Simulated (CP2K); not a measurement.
# PtRh (R-3m) in CP2K: equation of state, part 2 of 2

CP2K 2026.2.

### Step 5. Single point, PBE, 13.97 Å³/atom (volume scaled by 0.96)

Input file ptrh_eos.inp:

```
&GLOBAL
  PROJECT ptrh_eos
  RUN_TYPE ENERGY_FORCE
  PRINT_LEVEL LOW
&END GLOBAL
&FORCE_EVAL
  METHOD QS
  STRESS_TENSOR ANALYTICAL
  &DFT
    BASIS_SET_FILE_NAME BASIS_MOLOPT_UZH
    POTENTIAL_FILE_NAME POTENTIAL_UZH
    WFN_RESTART_FILE_NAME previous-RESTART.kp
    &MGRID
      CUTOFF 450
      REL_CUTOFF 60
      NGRIDS 5
    &END MGRID
    &QS
      METHOD GPW
      EPS_DEFAULT 1.0E-10
    &END QS
    &KPOINTS
      SCHEME MONKHORST-PACK 11 11 11
      GAMMA_CENTERED T
      SYMMETRY T
      SYMMETRY_BACKEND SPGLIB
    &END KPOINTS
    &SCF
      SCF_GUESS RESTART
      EPS_SCF 1.0E-6
      MAX_SCF 100
      ADDED_MOS 16
      CHOLESKY OFF
      EPS_EIGVAL 1.0E-7
      &DIAGONALIZATION ON
        ALGORITHM STANDARD
      &END DIAGONALIZATION
      &MIXING ON
        METHOD BROYDEN_MIXING
        ALPHA 0.4
        BETA 1.5
        NBUFFER 8
      &END MIXING
      &SMEAR ON
        METHOD FERMI_DIRAC
        ELECTRONIC_TEMPERATURE [K] 580.226
      &END SMEAR
    &END SCF
    &XC
      &XC_FUNCTIONAL
        &GGA_X_PBE
        &END GGA_X_PBE
        &GGA_C_PBE
        &END GGA_C_PBE
      &END XC_FUNCTIONAL
    &END XC
    &PRINT
      &KPOINTS ON
      &END KPOINTS
      &MULLIKEN ON
      &END MULLIKEN
      &MO ON
        ENERGIES T
        OCCUPATION_NUMBERS T
        &EACH
          QS_SCF 0
        &END EACH
        ADD_LAST NUMERIC
      &END MO
    &END PRINT
  &END DFT
  &SUBSYS
    &CELL
      A 4.6834878069 0.0000000000 0.0000000000
      B 3.9032126124 2.5884337620 0.0000000000
      C 3.9032126124 1.1766111326 2.3055532053
      PERIODIC XYZ
    &END CELL
    &COORD
      Pt  0.0000000000 0.0000000000 0.0000000000
      Rh  6.2449565158 1.8825224473 1.1527766026
    &END COORD
    &KIND Pt
      BASIS_SET TZVP-MOLOPT-PBE-GTH-q18
      POTENTIAL GTH-PBE-q18
    &END KIND
    &KIND Rh
      BASIS_SET TZVP-MOLOPT-PBE-GTH-q17
      POTENTIAL GTH-PBE-q17
    &END KIND
    &PRINT
      &ATOMIC_COORDINATES ON
      &END ATOMIC_COORDINATES
      &CELL ON
      &END CELL
    &END PRINT
  &END SUBSYS
  &PRINT
    &FORCES ON
    &END FORCES
    &STRESS_TENSOR ON
    &END STRESS_TENSOR
  &END PRINT
&END FORCE_EVAL
```

Potentials or basis: POTENTIAL_UZH Pt GTH-PBE-q18, Rh GTH-PBE-q17; TZVP-MOLOPT-PBE-GTH basis.

Command:

```bash
> OMP_NUM_THREADS=1 cp2k.psmp -i ptrh_eos.inp -o ptrh_eos.out
```

ptrh_eos.out:

```text

 CP2K| version string:                                       CP2K version 2026.2
 CP2K| Input file name                                              ptrh_eos.inp

 GLOBAL| Force Environment number                                              1
 GLOBAL| Basis set file name                                    BASIS_MOLOPT_UZH
 GLOBAL| Potential file name                                       POTENTIAL_UZH
 GLOBAL| MM Potential file name                                     MM_POTENTIAL
 GLOBAL| Coordinate file name                                      __STD_INPUT__
 GLOBAL| Method name                                                        CP2K
 GLOBAL| Project name                                                   ptrh_eos
 GLOBAL| Run type                                                   ENERGY_FORCE
 GLOBAL| FFT library                                                       FFTW3
[... 6 lines left out ...]
 GLOBAL| Total number of message passing processes                             1
 GLOBAL| Number of threads for this process                                    1
 GLOBAL| CPU model name                          Intel(R) Xeon(R) Platinum 8488C

[... 746 lines left out ...]
 # Total charge                             35.000000                  0.000000

 !-----------------------------------------------------------------------------!

 ENERGY| Total FORCE_EVAL ( QS ) energy [hartree]           -229.749891548084463

 FORCES| Atomic forces [hartree/bohr]
 FORCES|   Atom     x               y               z               |f|
 FORCES|      1 -2.95318021E-09 -3.51030806E-10 -1.85815423E-09   3.50674110E-09
 FORCES|      2  2.95367226E-09  3.51031966E-10  1.85861635E-09   3.50740047E-09
 FORCES| Sum     4.92047791E-13  1.15974729E-15  4.62120436E-13
 FORCES| Total atomic force                                       6.75031608E-13

 STRESS| Analytical stress tensor [bar]
 STRESS|                        x                   y                   z
 STRESS|      x        1.92817580631E+05  -8.55915346246E+02  -5.24133167003E+02
 STRESS|      y       -8.55915346246E+02   1.95398949270E+05  -1.57990587975E+02
 STRESS|      z       -5.24133167003E+02  -1.57990587975E+02   1.95560213335E+05
 STRESS| 1/3 Trace                                             1.94592247745E+05
 STRESS| Determinant                                           7.36779366362E+15

 STRESS| Eigenvectors and eigenvalues of the analytical stress tensor [bar]
 STRESS|                        1                   2                   3
 STRESS| Eigenvalues   1.92462818484E+05   1.95656955913E+05   1.95656968839E+05
 STRESS|      x           0.942832816788     -0.139050152817     -0.302871812141
 STRESS|      y           0.284211408080      0.810078692987      0.512831733305
 STRESS|      z           0.174040670836     -0.569594211847      0.803288415655
```

It took 6.1 min on 1 thread of Intel Xeon Platinum 8488C (Sapphire Rapids), shared host; peak memory 0.55 GiB.

What came out:

```yaml
Free_energy: -6251.8125 eV
Pressure: 19.5 GPa
Band_gap_on_the_k_mesh: none (metal or under the smearing width)
Mulliken_charges: Pt +0.09; Rh -0.09 e
```

Caveat: Mulliken charges move with the basis; the basis of atomic orbitals isn't converged, which shifts pressures, moduli and gaps.

### Step 6. Single point, PBE, 15.14 Å³/atom (volume scaled by 1.04)

Changes to ptrh_eos.inp since step 5:

```diff
@@ -73,5 +73,5 @@
     &CELL
-      A 4.6834878069 0.0000000000 0.0000000000
-      B 3.9032126124 2.5884337620 0.0000000000
-      C 3.9032126124 1.1766111326 2.3055532053
+      A 4.8101294326 0.0000000000 0.0000000000
+      B 4.0087555776 2.6584250746 0.0000000000
+      C 4.0087555776 1.2084267266 2.3678954207
       PERIODIC XYZ
@@ -80,3 +80,3 @@
       Pt  0.0000000000 0.0000000000 0.0000000000
-      Rh  6.2449565158 1.8825224473 1.1527766026
+      Rh  6.4138202939 1.9334259006 1.1839477104
     &END COORD
```

Potentials or basis: POTENTIAL_UZH Pt GTH-PBE-q18, Rh GTH-PBE-q17; TZVP-MOLOPT-PBE-GTH basis.

Command:

```bash
> OMP_NUM_THREADS=1 cp2k.psmp -i ptrh_eos.inp -o ptrh_eos.out
```

Run time: 6.5 min. Hardware: 1 thread of Intel Xeon Platinum 8488C (Sapphire Rapids), shared host; peak memory 0.57 GiB.

The run converged. Its results:

```
Free energy            : -6251.9119 eV
Pressure               : -3.9 GPa
Band gap on the k mesh : none (metal or under the smearing width)
Mulliken charges       : Pt +0.10; Rh -0.10 e
```

Caveat: Mulliken charges move with the basis; the basis of atomic orbitals isn't converged, which shifts pressures, moduli and gaps.

### Step 7. Single point, PBE, 13.68 Å³/atom (volume scaled by 0.94)

Changes to ptrh_eos.inp since step 6:

```diff
@@ -73,5 +73,5 @@
     &CELL
-      A 4.8101294326 0.0000000000 0.0000000000
-      B 4.0087555776 2.6584250746 0.0000000000
-      C 4.0087555776 1.2084267266 2.3678954207
+      A 4.6507350724 0.0000000000 0.0000000000
+      B 3.8759165263 2.5703322343 0.0000000000
+      C 3.8759165263 1.1683828136 2.2894299281
       PERIODIC XYZ
@@ -80,3 +80,3 @@
       Pt  0.0000000000 0.0000000000 0.0000000000
-      Rh  6.4138202939 1.9334259006 1.1839477104
+      Rh  6.2012840625 1.8693575239 1.1447149641
     &END COORD
```

Command:

```bash
> OMP_NUM_THREADS=1 cp2k.psmp -i ptrh_eos.inp -o ptrh_eos.out
```

Run time: 4.3 min. Hardware: 1 thread of Intel Xeon Platinum 8488C (Sapphire Rapids), shared host; peak memory 0.56 GiB.

The run converged. Its results:

* Free energy: -6251.7278 eV
* Pressure: 27.3 GPa
* Band gap on the k mesh: none (metal or under the smearing width)
* Mulliken charges: Pt +0.09; Rh -0.09 e

Caveat: Mulliken charges move with the basis; the basis of atomic orbitals isn't converged, which shifts pressures, moduli and gaps.

### Step 8. Single point, PBE, 15.43 Å³/atom (volume scaled by 1.06)

Changes to ptrh_eos.inp since step 7:

```diff
@@ -73,5 +73,5 @@
     &CELL
-      A 4.6507350724 0.0000000000 0.0000000000
-      B 3.8759165263 2.5703322343 0.0000000000
-      C 3.8759165263 1.1683828136 2.2894299281
+      A 4.8407680257 0.0000000000 0.0000000000
+      B 4.0342897410 2.6753581749 0.0000000000
+      C 4.0342897410 1.2161239197 2.3829779638
       PERIODIC XYZ
@@ -80,3 +80,3 @@
       Pt  0.0000000000 0.0000000000 0.0000000000
-      Rh  6.2012840625 1.8693575239 1.1447149641
+      Rh  6.4546737538 1.9457410473 1.1914889819
     &END COORD
```

Command:

```bash
> OMP_NUM_THREADS=1 cp2k.psmp -i ptrh_eos.inp -o ptrh_eos.out
```

Run time: 6.1 min. Hardware: 1 thread of Intel Xeon Platinum 8488C (Sapphire Rapids), shared host; peak memory 0.56 GiB.

Results (log left out):

| Quantity | Value |
| --- | --- |
| Free energy | -6251.8900 eV |
| Pressure | -8.1 GPa |
| Band gap on the k mesh | none (metal or under the smearing width) |
| Mulliken charges | Pt +0.10; Rh -0.10 e |

Caveat: Mulliken charges move with the basis; the basis of atomic orbitals isn't converged, which shifts pressures, moduli and gaps.

### Step 9. Equation of state, PBE

Potentials or basis: POTENTIAL_UZH Pt GTH-PBE-q18, Rh GTH-PBE-q17; TZVP-MOLOPT-PBE-GTH basis.

This step only gathers the single runs of the series.

What came out:

```
Equilibrium volume                        : 14.90 Å³/atom
Bulk modulus at fixed shape and positions : 255 GPa
Pressure derivative of the bulk modulus   : 5.3
```

Energy against volume, from the lowest point:
| volume (Å³/atom) | energy (meV/atom) |
| --- | --- |
| 13.684 | 94.82 |
| 13.975 | 52.46 |
| 14.266 | 23.55 |
| 14.557 | 6.53 |
| 14.848 | 0.00 |
| 15.140 | 2.75 |
| 15.431 | 13.69 |

Caveat: the cell was scaled at fixed shape and fractional positions, which overstates the stiffness of a crystal with free parameters, most of all of layers and chains; the basis of atomic orbitals isn't converged, which shifts pressures, moduli and gaps. Spin-orbit coupling is left out, which matters for the levels of Pt.
